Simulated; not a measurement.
# La10Ge9Pt10: frames of a relaxation, V_Ge, charge +0, atoms relaxed at the host's cell

All numbers are calculated (PBE, no spin polarisation, no spin-orbit coupling; PAW set soft_2, 420 eV, k-mesh 3×3×3), not measured.

Positions in Å and forces in eV/Å; free energies count from the last frame.

```
29
Lattice="-4.301 -8.601 0.000 8.601 -4.301 0.000 -2.150 6.451 7.579" Properties=species:S:1:pos:R:3:forces:R:3 pbc="T T T" step=1 dE=0.107eV
Ge    4.301   -6.451    2.568    0.015    0.006   -0.103
Ge    0.000   -2.150    2.568    0.005   -0.014    0.198
Ge    4.301   -2.150    2.568   -0.005    0.014    0.198
Ge   -4.301   -6.451    2.568   -0.015   -0.006   -0.103
Ge   -2.150   -2.150    6.357    0.010    0.112   -0.258
Ge    2.150   -2.150    6.357    0.000    0.000   -0.015
Ge   -2.150    2.150    6.357   -0.010   -0.112   -0.258
Ge    2.150    2.150    6.357   -0.257   -0.028   -0.252
Ge    2.150   -6.451    6.357    0.257    0.028   -0.252
La    2.150   -8.601    3.781   -0.197   -0.028    0.144
La   -2.150   -4.301    3.781    0.197    0.028    0.144
La    2.150   -4.301    3.781   -0.156    0.004    0.101
La   -2.150    0.000    3.781    0.000    0.000   -0.057
La    2.150    0.000    3.781    0.156   -0.004    0.101
La    4.301    0.000    7.570    0.042    0.021    0.035
La    0.000    4.301    7.570    0.000    0.000    0.158
La    0.000   -4.301    7.570   -0.042   -0.021    0.035
La   -4.301    0.000    7.570    0.136    0.039    0.083
La    0.000    0.000    7.570   -0.136   -0.039    0.083
Pt    0.000   -6.451    5.081    0.000    0.000    0.066
Pt   -4.301   -2.150    5.081    0.012    0.007    0.004
Pt    0.000   -2.150    5.081    0.013    0.019   -0.005
Pt    4.301   -2.150    5.081   -0.013   -0.019   -0.005
Pt    0.000    2.150    5.081   -0.012   -0.007    0.004
Pt    0.000    0.000    1.291   -0.032   -0.058   -0.023
Pt    0.000   -8.601    1.291    0.005    0.164   -0.001
Pt    4.301   -8.601    1.291    0.000    0.000    0.007
Pt    0.000   -4.301    1.291   -0.005   -0.164   -0.001
Pt    4.301   -4.301    1.291    0.032    0.058   -0.023
```

```
29
Lattice="-4.301 -8.601 0.000 8.601 -4.301 0.000 -2.150 6.451 7.579" Properties=species:S:1:pos:R:3:forces:R:3 pbc="T T T" step=2 dE=0.019eV
Ge    4.297   -6.436    2.536   -0.015   -0.114    0.023
Ge    0.017   -2.166    2.586   -0.016    0.076    0.014
Ge    4.284   -2.134    2.586    0.016   -0.076    0.014
Ge   -4.297   -6.466    2.536    0.015    0.114    0.023
Ge   -2.142   -2.106    6.325   -0.045    0.008   -0.073
Ge    2.150   -2.150    6.376    0.000    0.000    0.047
Ge   -2.159    2.106    6.325    0.045   -0.008   -0.073
Ge    2.096    2.137    6.324   -0.032   -0.011   -0.027
Ge    2.204   -6.437    6.324    0.032    0.011   -0.027
La    2.089   -8.606    3.823    0.132   -0.011   -0.036
La   -2.089   -4.295    3.823   -0.132    0.011   -0.036
La    2.099   -4.304    3.811    0.093   -0.003   -0.006
La   -2.150    0.000    3.723    0.000    0.000    0.047
La    2.201    0.003    3.811   -0.093    0.003   -0.006
La    4.323    0.006    7.577    0.009    0.018    0.025
La    0.000    4.301    7.603    0.000    0.000    0.016
La   -0.022   -4.307    7.577   -0.009   -0.018    0.025
La   -4.255    0.009    7.602    0.001    0.005    0.014
La   -0.046   -0.009    7.602   -0.001   -0.005    0.014
Pt    0.000   -6.451    5.127    0.000    0.000    0.103
Pt   -4.274   -2.137    5.045    0.008   -0.018   -0.040
Pt    0.017   -2.124    5.088    0.032   -0.071   -0.005
Pt    4.284   -2.177    5.088   -0.032    0.071   -0.005
Pt   -0.026    2.137    5.045   -0.008    0.018   -0.040
Pt    0.018   -0.026    1.271   -0.033   -0.048   -0.019
Pt   -0.002   -8.575    1.281   -0.025    0.039   -0.001
Pt    4.301   -8.601    1.303    0.000    0.000    0.045
Pt    0.002   -4.327    1.281    0.025   -0.039   -0.001
Pt    4.283   -4.275    1.271    0.033    0.048   -0.019
```

```
29
Lattice="-4.301 -8.601 0.000 8.601 -4.301 0.000 -2.150 6.451 7.579" Properties=species:S:1:pos:R:3:forces:R:3 pbc="T T T" step=5 dE=0.000eV
Ge    4.298   -6.441    2.525    0.002    0.016    0.002
Ge    0.004   -2.172    2.592   -0.014   -0.016   -0.001
Ge    4.296   -2.128    2.592    0.014    0.016   -0.001
Ge   -4.298   -6.461    2.525   -0.002   -0.016    0.002
Ge   -2.149   -2.106    6.308    0.004    0.010    0.018
Ge    2.150   -2.150    6.388    0.000    0.000   -0.005
Ge   -2.152    2.106    6.308   -0.004   -0.010    0.018
Ge    2.075    2.129    6.322   -0.005   -0.012    0.004
Ge    2.226   -6.430    6.322    0.005    0.012    0.004
La    2.118   -8.602    3.814    0.000   -0.010   -0.004
La   -2.118   -4.300    3.814    0.000    0.010   -0.004
La    2.128   -4.299    3.811   -0.001    0.009    0.001
La   -2.150    0.000    3.734    0.000    0.000   -0.007
La    2.173   -0.001    3.811    0.001   -0.009    0.001
La    4.331    0.017    7.580   -0.009   -0.003   -0.011
La    0.000    4.301    7.623    0.000    0.000   -0.005
La   -0.031   -4.317    7.580    0.009    0.003   -0.011
La   -4.244    0.016    7.608   -0.001    0.001    0.000
La   -0.057   -0.016    7.608    0.001   -0.001    0.000
Pt    0.000   -6.451    5.185    0.000    0.000    0.025
Pt   -4.270   -2.145    5.026   -0.010   -0.006   -0.011
Pt    0.024   -2.156    5.092    0.006    0.002    0.002
Pt    4.277   -2.144    5.092   -0.006   -0.002    0.002
Pt   -0.030    2.145    5.026    0.010    0.006   -0.011
Pt    0.008   -0.036    1.269    0.012    0.002    0.011
Pt   -0.017   -8.566    1.272   -0.008   -0.008   -0.013
Pt    4.301   -8.601    1.306    0.000    0.000   -0.007
Pt    0.017   -4.336    1.272    0.008    0.008   -0.013
Pt    4.292   -4.264    1.269   -0.012   -0.002    0.011
```

Wall-clock times: PBE single point (30 atoms), 27 s; PBE cell relaxation (6 atoms), 52 s; PBE relaxation (29 atoms), 4.2 min. They ran on 8 threads of Arm Neoverse V1. Launch command: `dft run input.yaml --threads 8 --pin off --max-ram 14336MiB --backend cpu --events-out ev --progress --plain --runs-dir out`. The times give a sense of scale, and aren't a controlled comparison. The machines were shared with other jobs. The program was a development build.
